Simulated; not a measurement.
Runs of the program on GaGeTe. The structure is trigonal, space group R-3m (No. 166). The conventional cell has a = 4.072 Å, b = 4.072 Å, c = 36.015 Å, α = 90.00°, β = 90.00°, γ = 120.00°. Te (site symmetry 3m) has 3 Ga at 2.67 Å as nearest neighbours. Around Ge (site symmetry 3m) lie 1 Ga at 2.44 Å and 3 Ge at 2.48 Å. Around Ga (site symmetry 3m) lie 1 Ge at 2.44 Å and 3 Te at 2.67 Å. The cell is a database's computed one.

```tsv
task	level	spin	cell	k mesh	points for each segment of the path	gap on the mesh (eV)	pressure (GPa)	relaxed volume (Å³/atom)	largest force (eV/Å)
relaxation of cell and atoms	PBEsol	off	relaxed	8 × 8 × 8	-	-	0.0	27.55	-
band structure	LDA	SOC, no magnetisation	as given	6 × 6 × 6	14	0.03	-2.0	-	0.13
band structure	PBEsol	off	as given	8 × 8 × 8	14	0.22	(b)	-	(c)
band structure	LDA	off	as given	8 × 8 × 8	14	(a)	-2.1	-	0.13
relaxation of cell and atoms	LDA	off	relaxed	8 × 8 × 8	-	-	0.0	26.47	0.01
```

Alike in all rows: potentials or basis built-in PAW; cutoff (eV) 420; smearing fermi-dirac 0.05 eV.

**Question.** Fill in the values left out.

**Answer.** (a) 0.11; (b) -0.6; (c) 0.03.

Caveats: the PAW data sets come from PBE, with cores solved anew for the run's functional, which leaves a small shift of forces and pressure; the plane-wave basis is chosen anew once the cell has moved, so the energies of steps on either side of that aren't comparable (some runs); spin-orbit coupling is left out, which moves the levels of the heavy elements (some runs).

A k mesh can miss the band edges, and rows without SOC leave out spin-orbit coupling on Ga, Ge, Te.

Runs at the PBE level aren't shown here.

Wall-clock times with 6 atoms in the input: PBEsol band structure, 15 s; LDA band structure, 17 s; LDA cell relaxation, 38 s; PBEsol cell relaxation, 40 s; LDA band structure with spin-orbit coupling, 3.2 min. They ran on 2 threads of Intel Xeon 6975P-C (Granite Rapids). Launch command: `dft run input.yaml --threads 2 --pin off --max-ram 5632MiB --backend cpu --events-out ev --progress --plain --runs-dir out`. The times give a sense of scale, and aren't a controlled comparison. The hosts were shared, and the program was a development build.
